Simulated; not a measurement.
## Ti5Si3 at a changed volume — quadrupolar parameters

The cell is an entry of the Crystallography Open Database (COD), relaxed with PBE at fixed cell and then changed (volume scaled by 0.94, ions relaxed).

Space group P6_3/mcm (No. 193); a = 7.3126, c = 5.0566 Å, γ = 120.00°.

```csv
site,Wyckoff,site symmetry,x,y,z
Ti1,4d,3.2,0.3333,0.6667,0.0000
Ti5,6g,m2m,0.2475,0.0000,0.2500
Si,6g,m2m,0.6066,0.0000,0.2500
```

One atom of each set is listed.

All values are calculated (DFT, PBE, plane waves and PAW, scalar-relativistic, 420 eV cutoff, Γ-centred 6×6×7 k-points, Fermi–Dirac smearing 0.05 eV), not measured.

V_zz is the principal component of the electric field gradient with the largest magnitude, η = (V_xx − V_yy)/V_zz and C_Q = eQV_zz/h.

Ti-49: I = 7/2, Q = 247.0 mb. Q values from Pyykkö, Mol. Phys. 116, 1328 (2018).

(1) Give the quadrupolar parameters of the distinct sites.

Answers

(1) 

```csv
site,atoms,first shell,V_zz (10²¹ V/m²),η,C_Q (MHz)
Ti1,4,"2 Ti at 2.53 Å, 6 Si at 2.58 Å",-0.84,0.00,-5.01
Ti5,6,"5 Si at 2.52–2.74 Å, 10 Ti at 3.08–3.13 Å",-3.87,0.25,-23.1
Si,6,"9 Ti at 2.52–2.74 Å, 2 Si at 2.97 Å",3.50,0.68,–
```

An axis of threefold or higher order runs through Ti1, so V_zz lies along it and η is zero.

Si has no stable isotope with a ground-state quadrupole moment in the table, so no C_Q is given.

The run finds no gap above 0.1 eV (a metal, or nearly one), so the gradients can move by 10 % or more with the k-mesh. At this changed cell the PBE pressure is 9 GPa.

The relaxation (4 steps) took 13 s of wall time (47 s of CPU time) and 1.2 GiB at its peak, on 4 threads of AMD EPYC 9R45 (Zen 5) (x86_64; 16 cores open to the job, memory cap 8.0 GiB, no GPU), a shared host with a load of 0.2 a core.
